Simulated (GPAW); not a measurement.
# CaSi2 (R-3m) in GPAW: convergence with k mesh

Aim: find how far k mesh must go before the results for CaSi2 settle, at PBE. This setting moves, with any that are tied to it; all else stays.

Everything below comes from runs of GPAW 26.7.0. Logs are shortened: lines on timing, memory, paths and dates and some standing lists are left out, and cuts for length are marked. The log counts tension as positive stress, the text compression.

### 1 Starting point

Symmetry: R-3m, No. 166, trigonal system. Conventional cell: a = 3.838 Å, b = 3.838 Å, c = 15.836 Å, α = 90.00°, β = 90.00°, γ = 120.00°. Ca (site symmetry -3m) is surrounded by 8 Si at 3.10 to 3.12 Å. Around Si (site symmetry 3m) lie 3 Si at 2.41 Å.

The cell is a database's computed one.

### 2 With k mesh 2 × 2 × 2

Contents of run.py:

```python
from ase.dft.bandgap import bandgap
from ase.io import read, write
from ase.units import GPa
from gpaw import GPAW, PW, setup_paths

setup_paths.insert(0, '.')

atoms = read('CaSi2.xyz')

calc = GPAW(mode=PW(600),
            xc='PBE',
            kpts={'size': (2, 2, 2), 'gamma': True},
            occupations={'name': 'fermi-dirac', 'width': 0.05},
            setups={'Ca': 'jth', 'Si': 'jth'},
            nbands=-10,
            convergence={'density': 1e-05, 'energy': 1e-05},
            maxiter=100,
            txt='gpaw.txt')
atoms.calc = calc
energy = atoms.get_potential_energy()
forces = atoms.get_forces()
stress = atoms.get_stress()
calc.write('gs.gpw')
write('result.traj', atoms)
print(f'Energy: {energy:.6f} eV')
print('Forces (eV/A):')
print(forces.round(4))
print('Stress (GPa):', (stress / GPa).round(3))
print('Fermi level:', round(calc.get_fermi_level(), 4), 'eV')
print(f'Gap: {bandgap(calc)[0]:.4f} eV, direct: {bandgap(calc, direct=True)[0]:.4f} eV')
```

Contents of CaSi2.xyz:

```xyz
3
Lattice="1.9191307342 1.1080106460 5.2785132902 -1.9191307342 1.1080106460 5.2785132902 0.0000000000 -2.2160212920 5.2785132902" Properties=species:S:1:pos:R:3 pbc="T T T"
Ca     0.0000000000      0.0000000000      0.0000000000
Si     0.0000000000      0.0000000000      3.1170605421
Si     0.0000000000      0.0000000000     12.7184793285
```

Potentials or basis: JTH PAW 2.0, PBE, pw.

Launch:

```bash
OMP_NUM_THREADS=1 python run.py
```

Wall time 22 s (1 thread of Arm Neoverse V1, shared host); peak memory 0.2 GiB.

What came out:

- Free energy: -12.7450 eV
- Pressure: 2.3 GPa
- Largest force: 0.338 eV/Å
- Band gap on the k mesh: none (metal or under the smearing width)

### 3 With k mesh 3 × 3 × 3

Changes to run.py since step 2:

```diff
@@ -11,3 +11,3 @@
             xc='PBE',
-            kpts={'size': (2, 2, 2), 'gamma': True},
+            kpts={'size': (3, 3, 3), 'gamma': True},
             occupations={'name': 'fermi-dirac', 'width': 0.05},
```

CaSi2.xyz is that of step 2.

Potentials or basis: JTH PAW 2.0, PBE, pw.

Launch:

```bash
OMP_NUM_THREADS=1 python run.py
```

Run time: 27 s. Hardware: 1 thread of Arm Neoverse V1, shared host; peak memory 0.2 GiB.

What came out:

| Property | Result |
| --- | --- |
| Free energy | -13.4912 eV |
| Pressure | 1.4 GPa |
| Largest force | 0.025 eV/Å |
| Band gap on the k mesh | 0.41 eV, indirect (least direct gap 1.24 eV) |

### 4 With k mesh 4 × 4 × 4

Changes to run.py since step 3:

```diff
@@ -11,3 +11,3 @@
             xc='PBE',
-            kpts={'size': (3, 3, 3), 'gamma': True},
+            kpts={'size': (4, 4, 4), 'gamma': True},
             occupations={'name': 'fermi-dirac', 'width': 0.05},
```

CaSi2.xyz is that of step 3.

Launch:

```bash
OMP_NUM_THREADS=1 python run.py
```

Wall time 47 s (1 thread of Arm Neoverse V1, shared host); peak memory 0.2 GiB.

Results:

- Free energy: -13.7967 eV
- Pressure: 0.8 GPa
- Largest force: 0.109 eV/Å
- Band gap on the k mesh: none (metal or under the smearing width)

### 5 With k mesh 5 × 5 × 5

Changes to run.py since step 4:

```diff
@@ -11,3 +11,3 @@
             xc='PBE',
-            kpts={'size': (4, 4, 4), 'gamma': True},
+            kpts={'size': (5, 5, 5), 'gamma': True},
             occupations={'name': 'fermi-dirac', 'width': 0.05},
```

CaSi2.xyz is that of step 4.

Launch:

```bash
OMP_NUM_THREADS=1 python run.py
```

Wall time 67 s (1 thread of Arm Neoverse V1, shared host); peak memory 0.21 GiB.

The run converged. Its results:

```yaml
Free_energy: -13.8706 eV
Pressure: 0.6 GPa
Largest_force: 0.051 eV/Å
Band_gap_on_the_k_mesh: none (metal or under the smearing width)
```

### 6 With k mesh 6 × 6 × 6

Changes to run.py since step 5:

```diff
@@ -11,3 +11,3 @@
             xc='PBE',
-            kpts={'size': (5, 5, 5), 'gamma': True},
+            kpts={'size': (6, 6, 6), 'gamma': True},
             occupations={'name': 'fermi-dirac', 'width': 0.05},
```

CaSi2.xyz is that of step 5.

Potentials or basis: JTH PAW 2.0, PBE, pw.

Launch:

```bash
OMP_NUM_THREADS=1 python run.py
```

Wall time 1.9 min (1 thread of Arm Neoverse V1, shared host); peak memory 0.22 GiB.

Results (log left out):

```
Free energy            : -13.9016 eV
Pressure               : 0.5 GPa
Largest force          : 0.056 eV/Å
Band gap on the k mesh : none (metal or under the smearing width)
```

### 7 With k mesh 7 × 7 × 7

Changes to run.py since step 6:

```diff
@@ -11,3 +11,3 @@
             xc='PBE',
-            kpts={'size': (6, 6, 6), 'gamma': True},
+            kpts={'size': (7, 7, 7), 'gamma': True},
             occupations={'name': 'fermi-dirac', 'width': 0.05},
```

CaSi2.xyz is that of step 6.

Launch:

```bash
OMP_NUM_THREADS=1 python run.py
```

Wall time 2.4 min (1 thread of Arm Neoverse V1, shared host); peak memory 0.23 GiB.

The run converged. Its results:

```yaml
Free_energy: -13.9189 eV
Pressure: 0.5 GPa
Largest_force: 0.100 eV/Å
Band_gap_on_the_k_mesh: none (metal or under the smearing width)
```

### 8 With k mesh 9 × 9 × 9

Changes to run.py since step 7:

```diff
@@ -11,3 +11,3 @@
             xc='PBE',
-            kpts={'size': (7, 7, 7), 'gamma': True},
+            kpts={'size': (9, 9, 9), 'gamma': True},
             occupations={'name': 'fermi-dirac', 'width': 0.05},
```

CaSi2.xyz is that of step 7.

Launch:

```bash
OMP_NUM_THREADS=1 python run.py
```

Run time: 4.7 min. Hardware: 1 thread of Arm Neoverse V1, shared host; peak memory 0.28 GiB.

Results (log left out):

* Free energy: -13.9230 eV
* Pressure: 0.5 GPa
* Largest force: 0.105 eV/Å
* Band gap on the k mesh: none (metal or under the smearing width)

### 9 With k mesh 11 × 11 × 11

Changes to run.py since step 8:

```diff
@@ -11,3 +11,3 @@
             xc='PBE',
-            kpts={'size': (9, 9, 9), 'gamma': True},
+            kpts={'size': (11, 11, 11), 'gamma': True},
             occupations={'name': 'fermi-dirac', 'width': 0.05},
```

CaSi2.xyz is that of step 8.

Potentials or basis: JTH PAW 2.0, PBE, pw.

Launch:

```bash
OMP_NUM_THREADS=1 python run.py
```

gpaw.txt:

```text
__  _  _
 | _ |_)|_||  |
 |__||  | ||/\| - 26.7.0

Input parameters:
  mode=PW(ecut=600.0),
  convergence={'density': 1e-05, 'energy': 1e-05},
  kpts=MonkhorstPack(size=(11, 11, 11), gamma=True),
  maxiter=100,
  nbands=-10,
  occupations=Occupations(name='fermi-dirac', width=0.05),
  setups={'Ca': 'jth', 'Si': 'jth'},
  xc=XC(name='PBE')

Diagonalizing LCAO Hamiltonian
Converting LCAO to pw mode

       Si

       Si

       Ca

Atoms  # Å, Bohr magnetons
|   | symbol |        x |        y |         z |    initial magnetic moments |
|---|--------|----------|----------|-----------|-----------------------------|
| 0 |     Ca | 0.000000 | 0.000000 |  0.000000 | ( 0.0000,  0.0000,  0.0000) |
| 1 |     Si | 0.000000 | 0.000000 |  3.117061 | ( 0.0000,  0.0000,  0.0000) |
| 2 |     Si | 0.000000 | 0.000000 | 12.718479 | ( 0.0000,  0.0000,  0.0000) |

Unit cell  # Å
| periodic |         x |         y |        z |  lengths |    angles |
|----------|-----------|-----------|----------|----------|-----------|
|      yes |  1.919131 |  1.108011 | 5.278513 | 5.724810 | 39.173104 |
|      yes | -1.919131 |  1.108011 | 5.278513 | 5.724810 | 39.173104 |
|      yes |  0.000000 | -2.216021 | 5.278513 | 5.724810 | 39.173104 |

Number of symmetries: 12
Symmetry operations  # r_c * U_cc + t_c -> r_c
|    | kind |            matrix            |
|----|------|------------------------------|
|  0 |  E   |  1, 0, 0,  0, 1, 0,  0, 0, 1 |
|  1 |  σ   |  1, 0, 0,  0, 0, 1,  0, 1, 0 |
|  2 |  σ   |  0, 1, 0,  1, 0, 0,  0, 0, 1 |
|  3 |  C3  |  0, 1, 0,  0, 0, 1,  1, 0, 0 |
|  4 |  C3  |  0, 0, 1,  1, 0, 0,  0, 1, 0 |
|  5 |  σ   |  0, 0, 1,  0, 1, 0,  1, 0, 0 |
|  6 |  C2  |  0, 0,-1,  0,-1, 0, -1, 0, 0 |
|  7 |  S6  |  0, 0,-1, -1, 0, 0,  0,-1, 0 |
|  8 |  S6  |  0,-1, 0,  0, 0,-1, -1, 0, 0 |
|  9 |  C2  |  0,-1, 0, -1, 0, 0,  0, 0,-1 |
| 10 |  C2  | -1, 0, 0,  0, 0,-1,  0,-1, 0 |
| 11 |  i   | -1, 0, 0,  0,-1, 0,  0, 0,-1 |

BZ-sampling:
  Number of BZ points: 1331
  Number of IBZ points: 146

  Monkhorst-Pack size: [11, 11, 11]
  Monkhorst-Pack shift: [0, 0, 0]

K-points  # in reciprocal-cell coordinates
|     |                                coordinates |     weight |
|-----|--------------------------------------------|------------|
|   0 | (  0.00000000,   0.00000000,   0.00000000) | 0.00075131 |
|   1 | (  0.09090909,   0.00000000,  -0.09090909) | 0.00450789 |
|   2 | (  0.09090909,   0.00000000,   0.00000000) | 0.00450789 |
|   3 | (  0.09090909,   0.09090909,  -0.09090909) | 0.00450789 |
|   4 | (  0.09090909,   0.09090909,   0.00000000) | 0.00450789 |
|   5 | (  0.09090909,   0.09090909,   0.09090909) | 0.00150263 |
|   6 | (  0.18181818,  -0.09090909,  -0.09090909) | 0.00450789 |
|   7 | (  0.18181818,   0.00000000,  -0.18181818) | 0.00450789 |
|   8 | (  0.18181818,   0.00000000,  -0.09090909) | 0.00901578 |
|   9 | (  0.18181818,   0.00000000,   0.00000000) | 0.00450789 |
| ... |                                            |            |
| 145 | (  0.45454545,   0.45454545,   0.45454545) | 0.00150263 |

Plane wave coefficients: 2277
Cutoff: 600.0 eV

Spin-components: 1 (collinear spins)
Bands:           19
Projectors:      14
Spin-degeneracy: 2
Datatype:        complex128

Parallelization:
  kpt:    1
  domain: 1
  band:   1

Density:
  Valence electrons: 18.0
  Components: 1
  Grid points: [35 35 35]
  Charge: 0.0  # |e|

Potential:
  Grid points: [35 35 35]

species:
  Ca:
    name:    Calcium
    Z:       20.0
    valence: 10
    core:    10
    charge:  0.0  # [|e|]
    compensation charges:
      type: sinc
      rc: 0.90  # [Å]
      lmax: 2
    cutoffs:
      filter: 1.01  # [Å]
      core: 1.17  # [Å]
    projectors
    | kind |    occ | energy [eV] | rcut [Å] |
    |------|--------|-------------|----------|
    |   3s |  2.000 |     -47.092 |    0.957 |
    |   4s |  2.000 |      -3.766 |    0.957 |
    |   3p |  6.000 |     -28.008 |    1.013 |
    |    p |        |      40.817 |    1.013 |
    |   3d |  0.000 |      -1.947 |    1.013 |
    |    d |        |      27.211 |    1.013 |

    Using partial waves for Ca as LCAO basis

  Si:
    name:    Silicon
    Z:       14.0
    valence: 4
    core:    10
    charge:  0.0  # [|e|]
    compensation charges:
      type: bessel
      rc: 0.85  # [Å]
      lmax: 2
    cutoffs:
      filter: 1.01  # [Å]
      core: 2.10  # [Å]
    projectors
    | kind |    occ | energy [eV] | rcut [Å] |
    |------|--------|-------------|----------|
    |   3s |  2.000 |     -10.813 |    1.010 |
    |    s |        |      40.817 |    1.010 |
    |   3p |  2.000 |      -4.081 |    1.010 |
    |    p |        |      61.226 |    1.010 |

    Using partial waves for Si as LCAO basis

Reference energy: -34286.315120  # eV

eigensolver:
  PPCG
  Converge bands: occupied
  niter=2

density mixing:
  MSR1-Mixer
  Pratt-step length: 0.05
  Maximum mixing coefficient: 0.75
  Old densities: 10
  SVD Regularization: 0.005
  Good broyden scale: 1.0
  Trust region scale: 1.0
  Backstep threshold: 4.0
  History deletion threshold: 6.0
  Fourier metric: weight=20.0, sigma=0.015

occupation numbers:
  Fermi-Dirac:
    width: 0.0500  # eV

poisson solver:
  ecut: 4800.0  # eV

xc functional:
  name: PBE with 2 nearest neighbor stencil

convergence criteria:
[... 6 lines left out ...]
|iter     | |      energy | eigst |  dens |
|---------|-|-------------|-------|-------|
|iter:   1| |  -14.077337 | -0.16 |       |
|iter:   2| |  -14.057010 | -1.79 | -1.07 |
|iter:   3| |  -13.924613 | -2.31 | -1.10 |
|iter:   4| |  -13.922001 | -3.69 | -1.70 |
|iter:   5| |  -13.921636 | -4.06 | -2.40 |
|iter:   6| |  -13.921682 | -4.58 | -2.86 |
|iter:   7| |  -13.921700c| -4.66 | -3.51 |
|iter:   8| |  -13.921709c| -4.84 | -4.13 |
|iter:   9| |  -13.921716c| -4.96 | -4.67 |
|iter:  10| |  -13.921720c| -5.14 | -5.00 |
|iter:  11| |  -13.921723c| -5.25 | -5.21c|
|iter:  12| |  -13.921726c| -5.33 | -5.23c|
|iter:  13| |  -13.921727c| -5.63 | -5.57c|
|iter:  14| |  -13.921728c| -6.20 | -5.25c|
|iter:  15| |  -13.921728c| -6.66 | -5.78c|
|iter:  16| |  -13.921728c| -6.85 | -5.87c|
|iter:  17| |  -13.921728c| -7.07 | -5.92c|
|iter:  18| |  -13.921728c| -7.47c| -6.14c|

Converged in 18 steps
Energy contributions relative to reference atoms: (reference = -34286.315120)

Energy contributions:
  Kinetic:          14.990002
  Coulomb:         -10.877889
  Zero:             -0.142845
  External:          0.000000
  Xc:              -17.887786
  Entropy:          -0.006421
  Spinorbit:         0.000000
  ----------------------------
  Free energy:     -13.924938
  Extrapolated:    -13.921728

dipole moment: (-0.000000, 0.000000, -74.214863)  # |e|*Ang

Fermi level: 5.832
Eigenvalues  # (at kpt = [0.000, 0.000, 0.000])
| band index |      eig [eV] | occ [0-2] |
|------------|---------------|-----------|
|          0 |       -35.263 |     2.000 |
|          1 |       -16.302 |     2.000 |
|          2 |       -16.248 |     2.000 |
|          3 |       -16.248 |     2.000 |
|          4 |        -5.435 |     2.000 |
|          5 |         1.511 |     2.000 |
[... 9 lines left out ...]
|         15 |        10.494 |     0.000 |
|         16 |        10.494 |     0.000 |
|        ... |               |           |
|         18 |        12.911 |     0.000 |

No gap
No difference between direct/indirect transitions

Forces  # eV/Ang
|        x |        y |        z |
|----------|----------|----------|
| -0.00000 |  0.00000 | -0.00000 |  # Ca   0
|  0.00000 | -0.00000 |  0.11749 |  # Si   1
| -0.00000 |  0.00000 | -0.11749 |  # Si   2

Stress tensor  # eV/Ang^3
|         x |         y |         z |
|-----------|-----------|-----------|
| -0.003394 | -0.000000 |  0.000000 |
|  0.000000 | -0.003394 |  0.000000 |
|  0.000000 |  0.000000 | -0.003027 |

# Writing to gs.gpw (mode='')
```

Wall time 7.7 min (1 thread of Arm Neoverse V1, shared host); peak memory 0.35 GiB.

Results:

```yaml
Free_energy: -13.9249 eV
Pressure: 0.5 GPa
Largest_force: 0.117 eV/Å
Band_gap_on_the_k_mesh: none (metal or under the smearing width)
```

### 10 The series at a glance

```csv
k mesh,"energy less the tightest run, at zero smearing (meV/atom)",pressure (GPa),largest force (eV/Å),gap on the mesh (eV),SCF cycles,CPU time (s),peak memory (GiB)
2 × 2 × 2,397.26,2.33,0.338,0.000,23,22,0.2
3 × 3 × 3,143.88,1.35,0.025,0.411,20,27,0.2
4 × 4 × 4,42.43,0.84,0.109,0.000,18,47,0.2
5 × 5 × 5,18.85,0.64,0.051,0.000,18,67,0.21
6 × 6 × 6,8.19,0.53,0.056,0.000,19,110,0.22
7 × 7 × 7,2.04,0.54,0.100,0.000,18,140,0.23
9 × 9 × 9,0.77,0.51,0.105,0.000,19,280,0.28
11 × 11 × 11,0.00,0.52,0.117,0.000,18,460,0.35
```

Against the tightest run, the energy stays within 1 meV/atom from 9 × 9 × 9 on; the pressure stays within 0.1 GPa from 6 × 6 × 6 on; the gap on the mesh stays within 0.01 eV from 4 × 4 × 4 on. Not settled before the last step: the largest force (to 0.005 eV/Å). Meshes of other sizes hit other points, so gaps and Fermi surfaces needn't settle smoothly. The tightest run that finished is the yardstick and may itself not be fully converged.

Caveats: the program truncates these outside data sets; the program warned that so skewed a cell can give wrong results.
